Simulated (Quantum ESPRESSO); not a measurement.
Crystal: NiTe2 (Melonite).

```xyz
3
Lattice="3.8610 0.0000 0.0000 -1.9305 3.3437 0.0000 0.0000 0.0000 5.2970" Properties=species:S:1:pos:R:3 pbc="T T T"
Te    1.9305    1.1146    3.9727
Te    0.0000    2.2291    1.3242
Ni    0.0000    0.0000    0.0000
```

Base run:

- Program: Quantum ESPRESSO 7.5
- Functional: PBEsol
- Potentials or basis: GBRV 1.5 PBEsol
- Cutoff: 612 eV
- Density cutoff: 4898 eV
- k mesh: 8 × 8 × 5
- Occupations: fermi-dirac, width 0.05 eV
- Spin: collinear spin, ferromagnetic start
- Starting moments: [0.0, 0.0, 1.0] μB

Its results: band gap on the k mesh none (metal or under the smearing width); pressure -2.3 GPa; net moment 0.00 μB per cell; largest force 0.068 eV/Å.

Q: The run is repeated on the same cell with these changes: functional from PBEsol to LDA; potentials or basis from GBRV 1.5 PBEsol to GBRV 1.5 LDA. What comes out?

A: Band gap on the k mesh none (metal or under the smearing width); pressure -4.3 GPa; net moment 0.00 μB per cell; largest force 0.210 eV/Å.

Caveats: some levels on the path didn't converge; spin-orbit coupling is left out, which moves the levels of the heavy elements.

Wall time of the runs with 3 atoms in the input: PBEsol band structure, 3.6 min; LDA band structure, 3.8 min. They ran on 2 MPI ranks of Intel Xeon at 2.5 GHz (Skylake/Cascade Lake). The times give a sense of scale, and aren't a controlled comparison. The hosts were shared with other jobs, which can slow a run.
